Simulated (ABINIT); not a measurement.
# Li2S (Fm-3m) in ABINIT: a series of runs

The runs below take Li2S through single point, with PBEsol, PBE, HSE06.

Program: ABINIT 10.8.3 (patched build). These are calculated values, not measurements. Logs are shortened: lines on timing, memory, paths and dates and some standing lists are left out, and cuts for length are marked. The log counts tension as positive stress, the text compression.

## Step 1: Starting point

The structure is cubic, space group Fm-3m (No. 225). The conventional cell has a = 5.689 Å, b = 5.689 Å, c = 5.689 Å, α = 90.00°, β = 90.00°, γ = 90.00°. Around S (site symmetry m-3m) lie 8 Li at 2.46 Å. Li (site symmetry -43m) is surrounded by 4 S at 2.46 Å.

## Step 2: Single point, PBEsol

File run.abi:

```
pp_dirpath "./"
pseudos "S_ONCV_PBE-1.2.upf, Li_ONCV_PBE-1.2.upf"

acell 4.0227304782 4.0227304782 4.0227304782 Angstrom
rprim
     0.0000000000     0.7071067812     0.7071067812
     0.7071067812     0.0000000000     0.7071067812
     0.7071067812     0.7071067812     0.0000000000
ntypat 2
znucl 16 3
natom 3
typat 1 2 2
xcart
     0.0000000000     0.0000000000     0.0000000000
     8.0629889422     8.0629889422     8.0629889422
     2.6876629807     2.6876629807     2.6876629807

ecut 26.0

kptopt 1
ngkpt 6 6 6
nshiftk 1
shiftk 0.0 0.0 0.0

ixc -116133

nband 8
occopt 1

nstep 100
tolvrs 1.0e-10
diemac 6.0

iomode 3
prtwf 0
prtden 0
prteig 0
prtebands 0
enunit 2
```

Potentials or basis: SG15 NC PBE v1.2.

Command:

```
> mpirun --bind-to none -np 8 abinit run.abi > log 2>&1
```

run.abo:

```text
.Version 10.8.3 of ABINIT
 Symmetries : space group Fm -3 m (#225); Bravais cF (face-center cubic)
================================================================================
 Values of the parameters that define the memory need of the present run
     intxc =       0    ionmov =       0      iscf =       7    lmnmax =       4
     lnmax =       4     mgfft =      36  mpssoang =       2    mqgrid =    3001
     natom =       3  nloc_mem =       1    nspden =       1   nspinor =       1
    nsppol =       1      nsym =      48    n1xccc =       0    ntypat =       2
    occopt =       1   xclevel =       2
       mpw =        1985          nfft =       46656          nkpt =          16
================================================================================
================================================================================

--------------------------------------------------------------------------------
------------- Echo of variables that govern the present computation ------------
--------------------------------------------------------------------------------
 -outvars: echo values of preprocessed input variables --------
            acell      7.6018588821E+00  7.6018588821E+00  7.6018588821E+00 Bohr
              amu      3.20660000E+01  6.94100000E+00
           diemac      6.00000000E+00
             ecut      2.60000000E+01 Hartree
           enunit           2
              ixc     -116133
         kptrlatt        6    0    0      0    6    0      0    0    6
          kptrlen      4.56111533E+01
            natom           3
            nband           8
            ngfft          36      36      36
             nkpt          16
            nstep         100
             nsym          48
           ntypat           2
           prtden           0
        prtebands           0
           prteig           0
            prtwf           0
            rprim      0.0000000000E+00  7.0710678120E-01  7.0710678120E-01
                       7.0710678120E-01  0.0000000000E+00  7.0710678120E-01
                       7.0710678120E-01  7.0710678120E-01  0.0000000000E+00
          spgroup         225
           tolvrs      1.00000000E-10
            typat      1  2  2
           xangst      0.0000000000E+00  0.0000000000E+00  0.0000000000E+00
                       4.2667500001E+00  4.2667500001E+00  4.2667500001E+00
                       1.4222500000E+00  1.4222500000E+00  1.4222500000E+00
            xcart      0.0000000000E+00  0.0000000000E+00  0.0000000000E+00
                       8.0629889479E+00  8.0629889479E+00  8.0629889479E+00
                       2.6876629826E+00  2.6876629826E+00  2.6876629826E+00
             xred      0.0000000000E+00  0.0000000000E+00  0.0000000000E+00
                       7.5000000000E-01  7.5000000000E-01  7.5000000000E-01
                       2.5000000000E-01  2.5000000000E-01  2.5000000000E-01
            znucl       16.00000    3.00000

================================================================================

 chkinp: Checking input parameters for consistency.

================================================================================
== DATASET  1 ==================================================================

--- !DatasetInfo
iteration_state: {dtset: 1, }
dimensions: {natom: 3, nkpt: 16, mband: 8, nsppol: 1, nspinor: 1, nspden: 1, mpw: 1985, }
cutoff_energies: {ecut:  26.0, pawecutdg:  -1.0, }
electrons: {nelect:   1.20000000E+01, charge:   0.00000000E+00, occopt:   1.00000000E+00, tsmear:   1.00000000E-02, }
meta: {optdriver: 0, ionmov: 0, optcell: 0, iscf: 7, paral_kgb: 0, }
...

 Real(R)+Recip(G) space primitive vectors, cartesian coordinates (Bohr,Bohr^-1):
 R(1)=  0.0000000  5.3753260  5.3753260  G(1)= -0.0930176  0.0930176  0.0930176
 R(2)=  5.3753260  0.0000000  5.3753260  G(2)=  0.0930176 -0.0930176  0.0930176
 R(3)=  5.3753260  5.3753260  0.0000000  G(3)=  0.0930176  0.0930176 -0.0930176
 Unit cell volume ucvol=  3.1063073E+02 bohr^3
 Angles (23,13,12)=  6.00000000E+01  6.00000000E+01  6.00000000E+01 degrees

 getcut: wavevector=  0.0000  0.0000  0.0000  ngfft=  36  36  36
         ecut(hartree)=     26.000   => boxcut(ratio)=   2.06315

--- Pseudopotential description ------------------------------------------------
- pspini: atom type   1  psp file is ./S_ONCV_PBE-1.2.upf
12 -101130 1 -1 602                           pspcod,pspxc,lmax,lloc,mmax
     nproj     2     2

- pspini: atom type   2  psp file is ./Li_ONCV_PBE-1.2.upf
12 -101130 1 -1 602                           pspcod,pspxc,lmax,lloc,mmax
     nproj     2     2

   3.92952514E+01                                ecore*ucvol(ha*bohr**3)
--------------------------------------------------------------------------------

================================================================================

--- !BeginCycle
iteration_state: {dtset: 1, }
solver: {iscf: 7, nstep: 100, nline: 4, wfoptalg: 0, }
tolerances: {tolvrs: 1.00E-10, }
...

     iter   Etot(hartree)      deltaE(h)  residm     vres2
 ETOT  1  -24.480855174970    -2.448E+01 5.114E-02 4.438E+01
 ETOT  2  -24.505005381531    -2.415E-02 1.399E-03 7.815E+00
 ETOT  3  -24.506837883926    -1.833E-03 4.470E-04 4.217E-02
 ETOT  4  -24.506845326907    -7.443E-06 3.978E-04 5.178E-04
 ETOT  5  -24.506845353891    -2.698E-08 1.043E-04 6.140E-05
 ETOT  6  -24.506845356608    -2.717E-09 7.967E-05 6.458E-07
 ETOT  7  -24.506845356661    -5.260E-11 2.144E-05 1.262E-09
 ETOT  8  -24.506845356661    -1.208E-13 1.482E-05 1.066E-11

 At SCF step    8       vres2   =  1.07E-11 < tolvrs=  1.00E-10 =>converged.

 Cartesian components of stress tensor (hartree/bohr^3)
  sigma(1 1)=  3.94471439E-05  sigma(3 2)=  0.00000000E+00
  sigma(2 2)=  3.94471439E-05  sigma(3 1)=  0.00000000E+00
  sigma(3 3)=  3.94471439E-05  sigma(2 1)=  0.00000000E+00

--- !ResultsGS
iteration_state: {dtset: 1, }
comment   : Summary of ground state results
lattice_vectors:
- [  0.0000000,   5.3753260,   5.3753260, ]
- [  5.3753260,   0.0000000,   5.3753260, ]
- [  5.3753260,   5.3753260,   0.0000000, ]
lattice_lengths: [   7.60186,    7.60186,    7.60186, ]
lattice_angles: [ 60.000,  60.000,  60.000, ] # degrees, (23, 13, 12)
lattice_volume:   3.1063073E+02
convergence: {deltae: -1.208E-13, res2:  1.066E-11, residm:  1.482E-05, diffor: null, }
etotal    :  -2.45068454E+01
entropy   :   0.00000000E+00
fermie    :   7.43986501E-02
cartesian_stress_tensor: # hartree/bohr^3
- [  3.94471439E-05,   0.00000000E+00,   0.00000000E+00, ]
- [  0.00000000E+00,   3.94471439E-05,   0.00000000E+00, ]
- [  0.00000000E+00,   0.00000000E+00,   3.94471439E-05, ]
pressure_GPa:  -1.1606E+00
xred      :
- [  0.0000E+00,   0.0000E+00,   0.0000E+00,  S]
- [  7.5000E-01,   7.5000E-01,   7.5000E-01, Li]
- [  2.5000E-01,   2.5000E-01,   2.5000E-01, Li]
cartesian_forces: # hartree/bohr
- [ -0.00000000E+00,  -0.00000000E+00,  -0.00000000E+00, ]
- [  1.56539648E-30,  -4.34484803E-47,  -1.56539648E-30, ]
- [ -1.56539648E-30,   4.34484803E-47,   1.56539648E-30, ]
force_length_stats: {min:   0.00000000E+00, max:   2.21380493E-30, mean:   1.47586995E-30, }
...

 Integrated electronic density in atomic spheres:
 ------------------------------------------------
 Atom  Sphere_radius  Integrated_density
    1        2.00000          3.91789535
    2        2.00000          2.26753340
    3        2.00000          2.26753340
================================================================================

 ----iterations are completed or convergence reached----

 Mean square residual over all n,k,spin=   13.125E-08; max=  14.823E-06
 reduced coordinates (array xred) for    3 atoms
       0.000000000000      0.000000000000      0.000000000000
       0.750000000000      0.750000000000      0.750000000000
       0.250000000000      0.250000000000      0.250000000000
 rms dE/dt=  5.6097E-30; max dE/dt=  8.4145E-30; dE/dt below (all hartree)
    1       0.000000000000      0.000000000000      0.000000000000
    2       0.000000000000      0.000000000000     -0.000000000000
    3      -0.000000000000      0.000000000000      0.000000000000

 cartesian coordinates (angstrom) at end:
    1      0.00000000000000     0.00000000000000     0.00000000000000
    2      4.26675000011271     4.26675000011271     4.26675000011271
    3      1.42225000003757     1.42225000003757     1.42225000003757

 cartesian forces (hartree/bohr) at end:
    1     -0.00000000000000    -0.00000000000000    -0.00000000000000
    2      0.00000000000000    -0.00000000000000    -0.00000000000000
    3     -0.00000000000000     0.00000000000000     0.00000000000000
 frms,max,avg= 1.0435977E-30 1.5653965E-30   0.000E+00  0.000E+00  0.000E+00 h/b

 cartesian forces (eV/Angstrom) at end:
    1     -0.00000000000000    -0.00000000000000    -0.00000000000000
    2      0.00000000000000    -0.00000000000000    -0.00000000000000
    3     -0.00000000000000     0.00000000000000     0.00000000000000
 frms,max,avg= 5.3663949E-29 8.0495923E-29   0.000E+00  0.000E+00  0.000E+00 e/A
 length scales=  7.601858882140  7.601858882140  7.601858882140 bohr
              =  4.022730478200  4.022730478200  4.022730478200 angstroms
 Fermi (or HOMO) energy (hartree) =   0.07440   Average Vxc (hartree)=  -0.31486
 Eigenvalues (hartree) for nkpt=  16  k points:
 kpt#   1, nband=  8, wtk=  0.00463, kpt=  0.0000  0.0000  0.0000 (reduced coord)
  -1.52943   -1.52768   -0.33117    0.07440    0.07440    0.07440    0.22549    0.30116
 prteigrs : prtvol=0 or 1, do not print more k-points.

 Fermi (or HOMO) energy (eV) =   2.02449   Average Vxc (eV)=  -8.56773
 Eigenvalues (   eV  ) for nkpt=  16  k points:
 kpt#   1, nband=  8, wtk=  0.00463, kpt=  0.0000  0.0000  0.0000 (reduced coord)
 -41.61794  -41.57017   -9.01165    2.02449    2.02449    2.02449    6.13584    8.19494
 prteigrs : prtvol=0 or 1, do not print more k-points.

--- !EnergyTerms
iteration_state     : {dtset: 1, }
comment             : Components of total free energy in Hartree
kinetic             :  1.36064240848231E+01
hartree             :  4.55989875989913E+00
xc                  : -5.48153742871714E+00
Ewald energy        : -1.51124385697644E+01
psp_core            :  1.26501495442085E-01
local_psp           : -1.72396212499237E+01
non_local_psp       : -4.96607244841981E+00
total_energy        : -2.45068453566607E+01
total_energy_eV     : -6.66865234670621E+02
band_energy         : -6.60699904986997E+00
...

 Cartesian components of stress tensor (hartree/bohr^3)
  sigma(1 1)=  3.94471439E-05  sigma(3 2)=  0.00000000E+00
  sigma(2 2)=  3.94471439E-05  sigma(3 1)=  0.00000000E+00
  sigma(3 3)=  3.94471439E-05  sigma(2 1)=  0.00000000E+00

-Cartesian components of stress tensor (GPa)         [Pressure= -1.1606E+00 GPa]
- sigma(1 1)=  1.16057504E+00  sigma(3 2)=  0.00000000E+00
- sigma(2 2)=  1.16057504E+00  sigma(3 1)=  0.00000000E+00
- sigma(3 3)=  1.16057504E+00  sigma(2 1)=  0.00000000E+00

== END DATASET(S) ==============================================================
================================================================================

 -outvars: echo values of variables after computation  --------
            acell      7.6018588821E+00  7.6018588821E+00  7.6018588821E+00 Bohr
           etotal     -2.4506845357E+01
            fcart     -0.0000000000E+00 -0.0000000000E+00 -0.0000000000E+00
                       1.5653964758E-30 -4.3448480253E-47 -1.5653964758E-30
                      -1.5653964758E-30  4.3448480253E-47  1.5653964758E-30
            rprim      0.0000000000E+00  7.0710678120E-01  7.0710678120E-01
                       7.0710678120E-01  0.0000000000E+00  7.0710678120E-01
                       7.0710678120E-01  7.0710678120E-01  0.0000000000E+00
           strten      3.9447143868E-05  3.9447143868E-05  3.9447143868E-05
                       0.0000000000E+00  0.0000000000E+00  0.0000000000E+00
           xangst      0.0000000000E+00  0.0000000000E+00  0.0000000000E+00
                       4.2667500001E+00  4.2667500001E+00  4.2667500001E+00
                       1.4222500000E+00  1.4222500000E+00  1.4222500000E+00
             xred      0.0000000000E+00  0.0000000000E+00  0.0000000000E+00
                       7.5000000000E-01  7.5000000000E-01  7.5000000000E-01
                       2.5000000000E-01  2.5000000000E-01  2.5000000000E-01
 Calculation completed.
```

Run time: 1.4 s. Hardware: 8 MPI ranks of Intel Xeon Platinum 8488C (Sapphire Rapids), shared host; peak memory 0.48 GiB.

What came out:

- Free energy: -666.8652 eV
- Band gap on the k mesh: 3.21 eV, indirect (least direct gap 4.11 eV)
- Valence electrons inside the program's atomic spheres: S 3.92; Li 2.27

Caveat: the cutoff is too short for stress, so the log's stress isn't used; the potentials were made for another functional, which shifts forces and pressure. A k mesh can miss the band edges.

## Step 3: Single point, PBE

run.abi: that of step 2 with these lines changed.

```diff
@@ -24,3 +24,3 @@
 
-ixc -116133
+ixc 11
```

Potentials or basis: SG15 NC PBE v1.2.

Command:

```
> mpirun --bind-to none -np 8 abinit run.abi > log 2>&1
```

Run time: 1.4 s. Hardware: 8 MPI ranks of Intel Xeon Platinum 8488C (Sapphire Rapids), shared host; peak memory 0.48 GiB.

It converged, with:

| Quantity | Value |
| --- | --- |
| Free energy | -669.9620 eV |
| Band gap on the k mesh | 3.40 eV, indirect (least direct gap 4.29 eV) |
| Valence electrons inside the program's atomic spheres | S 3.95; Li 2.26 |

Levels at points of the mesh, in eV from the valence-band top:
| k point | band 3 | band 4 | band 5 | band 6 | band 7 | band 8 |
| --- | --- | --- | --- | --- | --- | --- |
| (0.00, 0.00, 0.00) | -11.04 | 0.00 | 0.00 | 0.00 | 4.29 | 6.27 |
| (0.50, 0.00, 0.00) | -10.60 | -2.89 | -0.51 | -0.51 | 6.14 | 6.61 |
| (0.50, 0.50, 0.00) | -10.48 | -2.17 | -1.43 | -1.43 | 3.40 | 7.14 |

Caveat: the cutoff is too short for stress, so the log's stress isn't used. A k mesh can miss the band edges.

## Step 4: Single point, HSE06

run.abi: that of step 3 with these lines changed.

```diff
@@ -24,3 +24,3 @@
 
-ixc 11
+ixc -428
 
@@ -29,5 +29,5 @@
 
-nstep 100
-tolvrs 1.0e-10
+nstep 60
 diemac 6.0
+toldfe 1.0e-7
```

Potentials or basis: SG15 NC PBE v1.2.

Command:

```
> mpirun --bind-to none -np 8 abinit run.abi > log 2>&1
```

run.abo:

```text
.Version 10.8.3 of ABINIT
 Symmetries : space group Fm -3 m (#225); Bravais cF (face-center cubic)
================================================================================
 Values of the parameters that define the memory need of the present run
     intxc =       0    ionmov =       0      iscf =       7    lmnmax =       4
     lnmax =       4     mgfft =      36  mpssoang =       2    mqgrid =    3001
     natom =       3  nloc_mem =       1    nspden =       1   nspinor =       1
    nsppol =       1      nsym =      48    n1xccc =       0    ntypat =       2
    occopt =       1   xclevel =       2
       mpw =        1989          nfft =       46656          nkpt =          16
================================================================================
================================================================================

--------------------------------------------------------------------------------
------------- Echo of variables that govern the present computation ------------
--------------------------------------------------------------------------------
 -outvars: echo values of preprocessed input variables --------
            acell      7.6018588821E+00  7.6018588821E+00  7.6018588821E+00 Bohr
              amu      3.20660000E+01  6.94100000E+00
           diemac      6.00000000E+00
             ecut      2.60000000E+01 Hartree
           enunit           2
              ixc        -428
                       outvar_i_n : Printing only first  50 k-points.
         kptrlatt        6    0    0      0    6    0      0    0    6
          kptrlen      4.56111533E+01
            natom           3
[... 189 lines left out ...]
iteration_state     : {dtset: 1, }
comment             : '"Double-counting" decomposition of free energy'
band_energy         : -7.45501547391477E+00
Ewald energy        : -1.51124385697644E+01
psp_core            :  1.26501495442085E-01
xc_dc               : -2.20940709953976E+00
total_energy_dc     : -2.46503596477768E+01
...

 Cartesian components of stress tensor (hartree/bohr^3)
  sigma(1 1)=  2.89911004E-05  sigma(3 2)=  0.00000000E+00
  sigma(2 2)=  2.89911004E-05  sigma(3 1)=  0.00000000E+00
  sigma(3 3)=  2.89911004E-05  sigma(2 1)=  0.00000000E+00

-Cartesian components of stress tensor (GPa)         [Pressure= -8.5295E-01 GPa]
- sigma(1 1)=  8.52947622E-01  sigma(3 2)=  0.00000000E+00
- sigma(2 2)=  8.52947622E-01  sigma(3 1)=  0.00000000E+00
- sigma(3 3)=  8.52947622E-01  sigma(2 1)=  0.00000000E+00

== END DATASET(S) ==============================================================
================================================================================

 -outvars: echo values of variables after computation  --------
            acell      7.6018588821E+00  7.6018588821E+00  7.6018588821E+00 Bohr
           etotal     -2.4650368729E+01
            fcart      1.3358049927E-28 -0.0000000000E+00 -1.3358049927E-28
                      -6.6790249634E-29  4.0074149781E-28 -3.3395124817E-28
                      -6.6790249634E-29 -4.0074149781E-28  4.6753174744E-28
            rprim      0.0000000000E+00  7.0710678120E-01  7.0710678120E-01
                       7.0710678120E-01  0.0000000000E+00  7.0710678120E-01
                       7.0710678120E-01  7.0710678120E-01  0.0000000000E+00
           strten      2.8991100426E-05  2.8991100426E-05  2.8991100426E-05
                       0.0000000000E+00  0.0000000000E+00  0.0000000000E+00
           xangst      0.0000000000E+00  0.0000000000E+00  0.0000000000E+00
                       4.2667500001E+00  4.2667500001E+00  4.2667500001E+00
                       1.4222500000E+00  1.4222500000E+00  1.4222500000E+00
             xred      0.0000000000E+00  0.0000000000E+00  0.0000000000E+00
                       7.5000000000E-01  7.5000000000E-01  7.5000000000E-01
                       2.5000000000E-01  2.5000000000E-01  2.5000000000E-01
 Calculation completed.
```

It took 11 min on 8 MPI ranks of Intel Xeon Platinum 8488C (Sapphire Rapids), shared host; peak memory 0.96 GiB.

Results:

```yaml
Free_energy: -670.7707 eV
Band_gap_on_the_k_mesh: 4.33 eV, indirect (least direct gap 5.35 eV)
Valence_electrons_inside_the_program's_atomic_spheres: S 3.96; Li 2.26
```

Caveat: the cutoff is too short for stress, so the log's stress isn't used; Libxc's HSE differs a little from that of other programs; the potentials were made for another functional, which shifts forces and pressure. A k mesh can miss the band edges.

## Step 5: The runs side by side

| level | most SCF steps | gap on the mesh (eV) |
| --- | --- | --- |
| PBEsol | - | 3.21 |
| PBE | - | 3.40 |
| HSE06 | 60 | 4.33 |

Alike in all rows: task single point; potentials or basis SG15 NC PBE v1.2; no spin polarisation; cell as given; k mesh 6 × 6 × 6; cutoff (eV) 707; smearing fixed.

On the cell as given the gap runs from 3.21 eV (PBEsol) to 4.33 eV (HSE06).

Caveats: the potentials were made for another functional, which shifts forces and pressure (some runs); Libxc's HSE differs a little from that of other programs (some runs).

Total energies depend on the potentials used, so only differences within one code and one set of settings carry meaning.
